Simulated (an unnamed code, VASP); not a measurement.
This is a calculation of CaF2 for the unnamed code.

Contents of input.yaml:

```yaml
crystal:
  lattice:
    - [3.532502, 0.0, 0.0]
    - [0.0, 4.167439, 0.0]
    - [0.0, 0.0, 5.977778]
  atoms:
    - { symbol: Ca, position: [-0.019157, 0.844594, 0.192872] }
    - { symbol: Ca, position: [-0.006487, 0.146051, 0.700922] }
    - { symbol: F, position: [0.503525, 0.925536, 0.478023] }
    - { symbol: F, position: [0.003217, 0.363147, 0.348598] }
    - { symbol: F, position: [-0.001312, 0.630052, 0.851432] }
    - { symbol: F, position: [0.503619, 0.097019, 0.974364] }
hamiltonian:
  xc: pbe
  pseudopotentials: { kind: paw }
kpoints:
  mp_grid: { grid: [8, 7, 5] }
scf:
  occupations: { method: fermi_dirac, width: 0.05 }
output:
  forces: true
  stress: true
  eigenvalues: true
```

Potentials or basis: unnamed-code PAW.

The run is started by

```bash
$ dft run input.yaml --threads 2 --pin off --max-ram 5120MiB --backend cpu --events-out ev --progress --plain --runs-dir out
```

Task: Set up the same calculation for VASP 6.6.1. Potentials there: VASP PAW PBE potentials, release 64 (Ca_sv, F).

Result: As run (the cutoff follows the program's own potentials):

File INCAR:

```
SYSTEM = CaF2
ALGO = Normal
EDIFF = 1E-7
ENCUT = 520
GGA = PE
ISIF = 2
ISMEAR = -1
LASPH = .TRUE.
LCHARG = .TRUE.
LELF = .TRUE.
LREAL = .FALSE.
LVHAR = .TRUE.
LWAVE = .FALSE.
NBANDS = 33
NELM = 60
PREC = Accurate
SIGMA = 0.05
```

File KPOINTS:

```
k-points
0
G
  8 7 5
  0 0 0
```

POSCAR

```
CaF2
1.0
    3.5325020000      0.0000000000      0.0000000000
    0.0000000000      4.1674390000      0.0000000000
    0.0000000000      0.0000000000      5.9777780000
Ca F
2 4
Direct
   -0.0191570000      0.8445940000      0.1928720000
   -0.0064870000      0.1460510000      0.7009220000
    0.5035250000      0.9255360000      0.4780230000
    0.0032170000      0.3631470000      0.3485980000
   -0.0013120000      0.6300520000      0.8514320000
    0.5036190000      0.0970190000      0.9743640000
```

Potentials or basis: VASP PAW PBE potentials, release 64 (Ca_sv, F).

Launch:

```bash
$ cat potpaw_PBE.64/Ca_sv/POTCAR potpaw_PBE.64/F/POTCAR > POTCAR
$ mpirun -np 1 vasp_std > vasp.out
```

Both were run:

|  | VASP | unnamed code | unnamed code less VASP |
| --- | --- | --- | --- |
| gap on the k mesh at the Fermi level (eV) | 6.17 | 6.19 | +0.017 |
| least direct gap on the mesh (eV) | 6.50 | 6.51 | +0.017 |
| pressure (GPa) | 0.4 | 0.2 | -0.23 |
| largest component of the traceless stress (GPa) | 0.41 | 0.42 | +0.013 |
| rms of the force components (eV/Å) | 0.181 | 0.175 | -0.0058 |

Atom by atom the forces differ by 0.009 eV/Å (rms over components).

Caveats: an odd mesh through Γ misses points on the zone boundary, where band edges often lie (VASP); odd divisions of the mesh miss points on the zone boundary, where band edges often lie, so the gap on the mesh can be too wide (unnamed code); the pressure holds a Pulay correction of +0.5 GPa for the finite cutoff (unnamed code).

How long it took:

|  | unnamed code | VASP |
| --- | --- | --- |
| wall time | 15 s | not given |
| run on | 2 threads | 1 core |
| processor | Arm Neoverse V1 | AMD EPYC 9R45 (Zen 5) |
| launch command | `dft run input.yaml --threads 2 --pin off --max-ram 5120MiB --backend cpu --events-out ev --progress --plain --runs-dir out` | `mpirun -np 1 vasp_std > vasp.out` |

Each run was timed once on a shared host, so it is rough. A run may also have computed things that aren't shown. The unnamed code was a development build. These times show the scale of the cost.
